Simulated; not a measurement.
A first try at a test of the smearing width of Al, space group Im-3m, using the program through its Python package.

The script reads `al.xyz`:
```text
1
Lattice="-1.59121869 1.59121869 1.59121869 1.59121869 -1.59121869 1.59121869 1.59121869 1.59121869 -1.59121869" Properties=species:S:1:pos:R:3 pbc="T T T"
Al    0.00000000    0.00000000    0.00000000
```

`al.py`
```python
# -*- coding: utf-8 -*-
"""How the energy of Al depends on the smearing."""

import dft
import matplotlib.pyplot as plt

crystal = dft.Crystal.from_extxyz("al.xyz")

calc = crystal.calculation()
calc = calc.functional(dft.Functional.PBESOL)
calc = calc.basis(470)
calc = calc.kpoints(4, 4)
calc = calc.forces()
calc = calc.stress()

rows = []
for value in [0.3, 0.2, 0.1, 0.05]:
    r = calc.occupations("cold", width=value).run().report
    rows.append((value, r["free_energy_ev"] / len(r["lattice"]["sites"]), r["n_iterations"], sum(r["stress_gpa"][i][i] for i in range(3)) / 3, max(abs(f) for row in r["forces_ev_ang"] for f in row), r["n_kpoints"]))

print("  width (eV)   F/atom (eV)    iterations       P (GPa)  max component (eV/A)      k-points")
for row in rows:
    print(f"{str(row[0]):>12s}  {row[1]:12.5f}  {row[2]:12d}  {row[3]:12.3f}  {row[4]:20.4f}  {row[5]:12d}")

# differences from the last row
for row in rows[:-1]:
    shift = 1000 * (row[1] - rows[-1][1])
    print(f"{row[0]}: {shift:+.2f} meV/atom" + ("  (within 5 meV)" if abs(shift) < 5 else ""))
plt.figure(figsize=(4.5, 3))
plt.plot([str(row[0]) for row in rows], [1000 * (row[1] - rows[-1][1]) for row in rows], "o-")
plt.xlabel("width (eV)")
plt.ylabel("F - F(last) (meV/atom)")
plt.tight_layout()
plt.savefig("smear.png", dpi=100)
```

```console
$ python al.py
Traceback (most recent call last):
  File "al.py", line 12, in <module>
    calc = calc.kpoints(4, 4)
  ...
dft.errors.InputError: .kpoints: what is read by position is the divisions, one whole number for all three axes or three, or the one word "gamma", got (4, 4). The rest is named: spacing=, density=, length=, shift= (mesh steps: half a step is 0.5), center=, and points= for k-points listed one by one  [kpoints.mp_grid.grid]
$ echo $?
1
```
(Library frames cut from the traceback.)

Why does it end like this?

The fault: the mesh has two divisions, not one or three. Mended:

```diff
--- before
+++ after
@@ -11,3 +11,3 @@
 calc = calc.basis(470)
-calc = calc.kpoints(4, 4)
+calc = calc.kpoints(density=4.1)
 calc = calc.forces()
```

After the fix:

Output of `python al.py`:
```text
  width (eV)   F/atom (eV)    iterations       P (GPa)  max component (eV/A)      k-points
         0.3    -524.44239             3         2.180                0.0000            72
         0.2    -524.44173             3         2.180                0.0000            72
         0.1    -524.44156             3         2.209                0.0000            72
        0.05    -524.44195             3         2.277                0.0000            72
0.3: -0.44 meV/atom  (within 5 meV)
0.2: +0.22 meV/atom  (within 5 meV)
0.1: +0.39 meV/atom  (within 5 meV)
```

Notes:
- For a metal this k-point mesh is coarse: on a finer one energies can move by several to tens of meV an atom and pressures by half a GPa or more, differences at one mesh by less.
- Forces vanish by symmetry here and test nothing.
- The narrowest width needs the finest mesh, so the last row is no converged reference.
- Pressure is positive in compression.
- This isn't the structure that Al takes at ambient conditions.
- It ran for 4 s on 1 thread of Intel(R) Xeon(R) Processor @ 2.30GHz (shared host), peak memory 0.48 GiB.
